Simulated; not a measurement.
Crystal: SnSb (Stistaite).

```
CELL_PARAMETERS angstrom
2.15341 1.24327 3.57375
-2.15341 1.24327 3.57375
0.00000 -2.48655 3.57375
ATOMIC_POSITIONS crystal
Sb 0.50000 0.50000 0.50000
Sn 0.00000 0.00000 0.00000
```

| Item | Value |
| --- | --- |
| Program | unnamed code |
| Task | relaxation of cell and atoms |
| Functional | revPBE |
| Dispersion | D4 |
| Potentials or basis | all-electron LAPW, scalar-relativistic |
| Basis error allowed | 0.001 eV/atom |
| k mesh | 8 × 8 × 8 |
| Occupations | fermi-dirac, width 0.05 eV |
| Spin | no spin polarisation |

At the start: volume 28.70 Å³/atom.

Q: How do energy, volume and symmetry change on relaxing?

A: Over 4 steps the energy falls by 3.2 meV/atom and the volume is 28.11 Å³/atom (-2.1 %); space group Fm-3m (No. 225, to 0.05 Å).

The path:
```csv
step,energy change (eV),largest force (eV/Å),volume (Å³)
1,0.0000,0.0000,57.41
2,-0.0046,0.0000,55.46
3,-0.0063,0.0000,56.21
4,-0.0064,0.0000,56.21
```

Final structure:
```
CELL_PARAMETERS angstrom
2.14965 1.24110 3.51148
-2.14965 1.24110 3.51148
0.00000 -2.48220 3.51148
ATOMIC_POSITIONS crystal
Sb 0.50000 0.50000 0.50000
Sn 0.00000 0.00000 0.00000
```

Timing: the revPBE+D4 cell relaxation behind this (2 atoms in its input) took 43 s of wall time on one thread of Arm Neoverse V1, with a peak memory of 0.43 GiB. The command was `dft run input.yaml --threads 1 --pin off --max-ram 3072MiB --backend cpu --events-out ev --progress --plain --runs-dir out`. The host was shared with other jobs. The program was a development build.
